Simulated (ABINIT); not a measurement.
Write the native input for ABINIT 10.8.3 (patched build) that does the following.

```yaml
Task: equation of state
Functional: LDA
Potentials_or_basis: JTH PAW LDA v2.0
Cutoff: 626 eV
k_mesh: 7 × 7 × 7
Occupations: fermi-dirac, width 0.05 eV
Spin: no spin polarisation
Fine-grid_cutoff: 1224.51 eV
```

The system is TePb.

```
Pb Te
1.0
     4.00229    0.00000    0.00000
     0.00000    4.00229    0.00000
     0.00000    0.00000    4.00229
Pb Te
1 1
Direct
  0.00000 0.00000 0.00000
  0.50000 0.50000 0.50000
```

Measurements of this composition are mostly on another form, of space group No. 225.

The input as run:

run.abi

```
# Datasets: one volume each
ndtset 7
getwfk -1
scalecart1 3*0.9795861087
scalecart2 3*0.9864848297
scalecart3 3*0.9932883884
scalecart4 3*1.0000000000
scalecart5 3*1.0066227096
scalecart6 3*1.0131594038
scalecart7 3*1.0196128224

# Pseudopotentials
pp_dirpath "./"
pseudos "Pb.LDA_PW-JTH.xml, Te.LDA_PW-JTH.xml"

# Structure
acell 3*1.0
rprim
     7.5632263022     0.0000000000     0.0000000000
     0.0000000000     7.5632263022     0.0000000000
     0.0000000000     0.0000000000     7.5632263022
ntypat 2
znucl 82 52
natom 2
typat 1 2
xred
     0.0000000000     0.0000000000     0.0000000000
     0.5000000000     0.5000000000     0.5000000000

# Plane-wave basis
ecut 23.0
pawecutdg 45.0

# k points
kptopt 1
ngkpt 7 7 7
nshiftk 1
shiftk 0.0 0.0 0.0

# Exchange and correlation
ixc 7

# Bands and occupations
nband 14
occopt 3
tsmear 0.05 eV

# SCF cycle
nstep 100
tolvrs 1.0e-9

# Output
iomode 3
prtwf 1
prtden 0
prteig 0
prtebands 0
```

Potentials or basis: JTH PAW LDA v2.0.

The run is started by

```sh
$ abinit run.abi > log 2>&1
```

It gave:

The equilibrium volume is 29.10 Å³/atom (rough: see the caveat) and the bulk modulus is 50 GPa (rough).

Caveat: pressures at fixed basis lie under the slope of the energies; the minimum lies near or beyond the end of the volumes run.

Wall time 86 s on 1 thread of Arm Neoverse V2 (shared host), peak memory 0.14 GiB.
